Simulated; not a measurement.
KIO3, one cell by several methods

```xyz
5
Lattice="3.1698 1.8301 2.6414 -3.1698 1.8301 2.6414 0.0000 -3.6602 2.6414" Properties=species:S:1:pos:R:3 pbc="T T T"
K     0.0000    0.0000    0.0737
I     0.0000    0.0000    3.9621
O     1.3852   -0.7997    3.1581
O     0.0000    1.5995    3.1581
O    -1.3852   -0.7997    3.1581
```

Atom numbers follow the list: K1, I2, O3, O4, O5.

The geometry is COD entry 1533960, unchecked; take it as a test cell.

Spin–orbit coupling is left out, though it moves levels of the heavy atoms by tenths of an eV or more.

Levels of theory: DFT, PBE, PAW with the program's default frozen-core files, scalar-relativistic; DFT, PBE, all-electron PAW with datasets made for the crystal, scalar-relativistic; DFT, PBE, all-electron LAPW, scalar-relativistic.

For PAW: a Γ-centred 5×5×5 k mesh, Fermi–Dirac smearing of 0.02 eV, cutoff 420 eV, no spin polarisation. The crystal-made all-electron datasets (AE datasets) take a cutoff of 560 eV at this cell. LAPW targets a basis error of 0.5 meV/atom. The runs share mesh, smearing and spin set-up. Plane-wave (PAW) pressures include the program's estimate of the Pulay term.

Stress and pressure are positive in compression.

Levels count from the top of the valence band.

| quantity | PAW | AE datasets | LAPW |
| --- | --- | --- | --- |
| pressure (GPa) | 5.78 | 5.69 | 5.69 |
| stress xx (GPa) | 6.30 | 6.19 | 6.19 |
| stress zz (GPa) | 4.75 | 4.70 | 4.70 |
| force on K1, z (eV/Å) | -0.091 | -0.090 | -0.090 |
| force on I2, z (eV/Å) | 2.683 | 2.649 | 2.648 |
| force on O3, x (eV/Å) | 1.205 | 1.182 | 1.182 |
| band gap (eV) | 3.023 | 3.031 | 3.031 |
| highest filled level at H2 (eV) | -0.003 | -0.003 | -0.003 |
| lowest empty level at H2 (eV) | 3.027 | 3.035 | 3.035 |
| highest filled level at L (eV) | -1.173 | -1.170 | -1.170 |
| lowest empty level at L (eV) | 4.448 | 4.457 | 4.457 |
| highest filled level at S0 (eV) | -0.562 | -0.561 | -0.561 |
| lowest empty level at S0 (eV) | 3.665 | 3.673 | 3.673 |

PAW's pressure differs from the LAPW value by +0.09 GPa.

Run times: 3 timed runs behind this (inputs of 5 atoms) took 77 s to 8.1 min of wall time each, on 2 threads (processor not recorded). The program was a development build.
